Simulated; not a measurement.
# K$_{2}$TiF$_{6}$: do energies and stresses tell the same story?

Computed with an electronic-structure code, DFT PBE+U, scalar-relativistic, plane waves, PAW.

Plane waves to 420 eV, a k mesh through Γ of 6×6×6 on the computed 9-atom cell and Gaussian smearing (0.02 eV); U_eff Ti 4.00 eV on the d shells (Löwdin-orthogonalised atomic orbitals); no spin polarisation.

Relaxed cell: P-3m1, a = 5.856 Å, b = 5.856 Å, c = 4.766 Å, α = 90.00°, β = 90.00°, γ = 120.00°, 9 atoms in the primitive cell. Whether it is the stable form of this composition wasn't checked.

Energies at zero smearing and pressures from the stress tensor, at volumes with shape and atoms relaxed:
| V (Å³/atom) | E − E(first) (meV/atom) | P (GPa) |
| --- | --- | --- |
| 13.840 | 0.00 | 4.63 |
| 14.312 | -11.31 | 3.13 |
| 14.784 | -18.64 | 1.86 |
| 15.255 | -22.58 | 0.88 |
| 15.727 | -23.94 | 0.03 |
| 16.199 | -23.03 | -0.61 |
| 16.671 | -20.40 | -1.15 |
| 17.300 | -14.77 | -1.69 |

Question: Check P = −dE/dV between neighbouring volumes, and get the bulk modulus from the pressures alone.

Answer: With 1 eV/Å³ = 160.2 GPa:
```csv
middle V (Å³/atom),−ΔE/ΔV (GPa),mean P (GPa)
14.076,3.841,3.882
14.548,2.488,2.497
15.020,1.339,1.372
15.491,0.460,0.455
15.963,-0.309,-0.290
16.435,-0.891,-0.880
16.985,-1.434,-1.421
```

The two differ by 0.04 GPa at most. The mean of two end pressures misses the average over a step by about ΔV² P″/12, up to 0.03 GPa here; with that taken off 0.02 GPa remains. Around V = 15.727 Å³/atom, the two neighbours give B = −V ΔP/ΔV = 15.727 × 1.49 / 0.944 = 24.8 GPa, against B0 = 24.2 GPa from the Birch–Murnaghan fit of the energies.

A ferromagnetic start lost its moments in a first run, so spin was left out; other magnetic orders weren't tried.

Cost: 9 runs of about 14 core-minutes in all, on Arm Neoverse V1 (shared hosts).